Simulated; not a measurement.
**Two inputs for RbYP2O7**

Cell: a refined structure from the COD, its atoms then relaxed with PBE in this cell.

Space group P2_1/c (No. 14); a = 7.7060, b = 10.9270, c = 8.6490 Å, β = 105.31°.

| site | Wyckoff | site symmetry | x | y | z |
| --- | --- | --- | --- | --- | --- |
| Rb | 4e | 1 | 0.1899 | 0.3160 | 0.0586 |
| Y | 4e | 1 | 0.2314 | 0.5952 | 0.7522 |
| P9 | 4e | 1 | 0.4440 | 0.6415 | 0.1881 |
| P13 | 4e | 1 | 0.1339 | 0.9008 | 0.8148 |
| O17 | 4e | 1 | 0.3399 | 0.9263 | 0.8068 |
| O21 | 4e | 1 | 0.0767 | 0.7270 | 0.2457 |
| O25 | 4e | 1 | 0.6339 | 0.5873 | 0.2357 |
| O29 | 4e | 1 | 0.1374 | 0.5901 | 0.4903 |
| O33 | 4e | 1 | 0.3385 | 0.6088 | 0.0178 |
| O37 | 4e | 1 | 0.0178 | 0.4991 | 0.2127 |
| O41 | 4e | 1 | 0.4518 | 0.7785 | 0.2261 |

One atom of each set is listed.

Reference run. The numbers come from a DFT calculation (PBE, plane waves and PAW, scalar-relativistic, 420 eV cutoff, Γ-centred 4×3×3 k-points, Fermi–Dirac smearing 0.02 eV).

**Question.** The input is changed as follows: `basis.ecutwfc`: not typed → 30; `scf.max_iter`: not typed → 100. What happens to V_zz (10²¹ V/m²) and η?

**Answer.** 

| site | V_zz reference | η reference | V_zz changed | η changed |
| --- | --- | --- | --- | --- |
| Rb | -3.66 | 0.19 | 1.56 | 0.99 |
| Y | 4.07 | 0.64 | 4.28 | 0.41 |
| P9 | 5.21 | 0.10 | -3.26 | 0.52 |
| P13 | 4.90 | 0.10 | -3.32 | 0.25 |
| O17 | 12.74 | 0.56 | 3.74 | 0.45 |
| O21 | 8.62 | 0.18 | 3.59 | 0.25 |
| O25 | 8.66 | 0.16 | 3.85 | 0.16 |
| O29 | 8.83 | 0.20 | 4.73 | 0.07 |
| O33 | 8.91 | 0.08 | 4.57 | 0.06 |
| O37 | 8.66 | 0.11 | 3.52 | 0.22 |
| O41 | 8.77 | 0.18 | 3.53 | 0.24 |

The largest change of V_zz along a kept axis is on O17, from 12.74 to 3.74. In per cent, |V_zz| changes by -71 to -46 on O (all sites that start above 2, bar those whose gradient vanishes or changes sign or whose main axis turns by over 40°). Where |V_zz| stays above 0.1 and the axes keep their order, η moves most on P9, from 0.10 to 0.52. V_zz changes sign on P9 (same axis), P13 (same axis). On Y, Rb the largest principal value lies along another axis in the second run, so the two V_zz can't be compared directly. At these positions, which the reference run relaxed to, the changed run has forces up to 102.8 eV/Å, so its atoms aren't at their own equilibrium. Its pressure is -492 GPa, against 2 GPa in the reference run. The gap closes in the changed run, so its gradients also hang on the k-mesh and the smearing. New warnings: cutoff below recommended. The changed input holds a cutoff far too low, so its numbers aren't properties of the crystal.

On the reference run: Without spin–orbit coupling (the program notes it for Rb and Y) the gradients can shift by some per cent, and by up to a factor of two, as the program warns. The database positions were far from equilibrium, so the relaxed structure may not be the compound's real one.

Run times: of two timed runs behind this (inputs of 44 atoms), the shorter took 5.2 s of wall time and the longer 6.6 min, on 4 threads of Arm Neoverse V1. Launch command: `dft run input.yaml --threads 4 --pin off --max-ram 8192MiB --backend cpu --events-out ev --progress --plain --runs-dir out`. The hosts were shared with other jobs. The program was a development build.
